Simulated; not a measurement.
## What strain does to SrIF (P4/nmm)

SrIF (P4/nmm) from a database of computed structures, relaxed with r2SCAN+rVV10. It is tetragonal, P4/nmm (No. 129); a = 4.247 Å, c = 8.768 Å in the conventional setting, 26.36 Å³ an atom. Around Sr lie 4 F at 2.50 Å and 4 I at 3.40 Å; around I lie 4 Sr at 3.40 Å; around F lie 4 Sr at 2.50 Å.

The axes x, y and z are those of this cell:
```yaml
crystal:
  lattice:
    - [4.24693, 0.00000, 0.00000]
    - [0.00000, 4.24693, 0.00000]
    - [0.00000, 0.00000, 8.76764]
  atoms:
    - { symbol: Sr, position: [0.50000, 0.00000, 0.15065] }
    - { symbol: Sr, position: [0.00000, 0.50000, 0.84935] }
    - { symbol: I, position: [0.50000, 0.00000, 0.66783] }
    - { symbol: I, position: [0.00000, 0.50000, 0.33217] }
    - { symbol: F, position: [0.50000, 0.50000, 0.00000] }
    - { symbol: F, position: [0.00000, 0.00000, 0.00000] }
```

Unstrained: The PBE gap is direct at Γ: 4.463 eV. The r2SCAN gap is direct at Γ: 5.015 eV. HSE06 gives a direct gap of 5.525 eV at Γ. Meshes: PBE 6×6×4, r2SCAN 6×6×4, HSE06 4×4×2. Strains are changes of length per length. After each strain the atoms were relaxed again with r2SCAN+rVV10 in this cell and within any symmetry left, so distortions that break it or need a larger cell weren't tested; points keep the names that they have in the unstrained zone. The values are computed, spin-unpolarised, and not measurements.

Changes of the least gap in eV (an overlap counts as a negative gap):
```csv
strain,volume change (%),space group,PBE,r2SCAN,HSE06
isotropic +5.41 % on every length,+17.1,P4/nmm,-0.262,-0.114,-0.273
uniaxial +0.41 % along z,+0.4,P4/nmm,-0.005,+0.014,+0.016
isotropic -3.34 % on every length,-9.7,P4/nmm,-0.364,-0.389,-0.408
```

Isotropic +5.41 % on every length. HSE06: the gap goes from 5.525 to 5.252 eV (-0.273 eV). Stress change with PBE, compression positive: xx -3.46, yy -3.46, zz -1.50 GPa. For HSE06, dE_g/d ln V = -1.7 eV over this step.

Uniaxial +0.41 % along z, other directions held. HSE06: the gap goes from 5.525 to 5.542 eV (+0.016 eV). Stress change with PBE, compression positive: xx -0.07, yy -0.07, zz -0.07 GPa.

Isotropic -3.34 % on every length. HSE06: the gap goes from 5.525 to 5.117 eV (-0.408 eV). Stress change with PBE, compression positive: xx +4.72, yy +4.72, zz +3.03 GPa. For HSE06, dE_g/d ln V = 4.0 eV over this step.

No spin-orbit coupling is included; it can move band edges with weight on the heavy atoms by tenths of an eV.

The meshes of the hybrids are coarse, so their gaps aren't converged to the digits shown.

Wall time of the runs with 6 atoms in the input: PBE single point (4 runs), 3.3 to 4.2 s each; r2SCAN single point (4 runs), 6.5 to 8.7 s each; HSE06 single point (4 runs), 51 to 78 s each. They ran on 4 threads of AMD EPYC 7R43 (Zen 3). Launch command: `dft run input.yaml --threads 4 --pin off --max-ram 4608MiB --backend cpu --events-out ev --progress --plain --runs-dir out`. The times give a sense of scale, and aren't a controlled comparison. The hosts were shared, so the times are rough. The program was a development build.
